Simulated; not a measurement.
A (001) slab of Ag₂F (P-3m1 (No. 164)), 6 planes, outer planes Ag (top) and Ag (bottom), with 6 atoms (Ag4F2) in a surface cell of A = 8.035 Å², as cut from the bulk:

```xyz
6
Lattice="3.0460 0.0000 0.0000 -1.5230 2.6380 0.0000 0.0000 0.0000 24.3572" Properties=species:S:1:pos:R:3 pbc="T T T"
Ag    0.0000    1.7586    7.5000
F     0.0000    0.0000    9.2836
Ag    1.5230    0.8793   11.0672
Ag    0.0000    1.7586   13.2901
F     0.0000    0.0000   15.0736
Ag    1.5230    0.8793   16.8572
```

These are results of DFT PBE, scalar-relativistic, plane waves, PAW, not measurements. Plane waves to 420 eV, a k mesh through Γ of 12×12×1 on the computed 6-atom cell and Gaussian smearing (0.10 eV); no spin polarisation. The cell repeats along c with a dipole correction in the vacuum.

Against the same 6 atoms in the bulk, the slab as cut lies 1.133 eV higher and the relaxed slab 1.130 eV higher.

(1) Work out the surface energy before and after relaxation.

(2) What is the ideal work of this cut, per area?

Spin polarisation was left out, and a magnetic state may lie lower.

Results:

(1) The slab has two faces, so γ = (E_slab − N·E_bulk)/(2A), the mean of both. As cut: 1.133/(2 × 8.035) = 0.0705 eV/Å², and 1 eV/Å² = 16.02 J/m², so γ = 1.13 J/m². Relaxed: 1.130/(2 × 8.035) = 0.0703 eV/Å² = 1.13 J/m². Relaxation recovers 0.3 % of the cost of cutting.

(2) Griffith's ideal work is 2γ: 2.26 J/m² if the new faces stay rigid, 2.25 J/m² if they relax. Other cuts parallel to this plane can cost less. One thickness was run, 6 planes, so γ can still shift with it.

Wall-clock times, where recorded: PBE single point (2 runs, 3 to 6 atoms), 4.1 to 13 s each; PBE relaxation (6 atoms), 62 s; PBE cell relaxation (3 atoms), 89 s. They ran on one thread (processor not recorded). This isn't a like-for-like benchmark. The program was a development build.
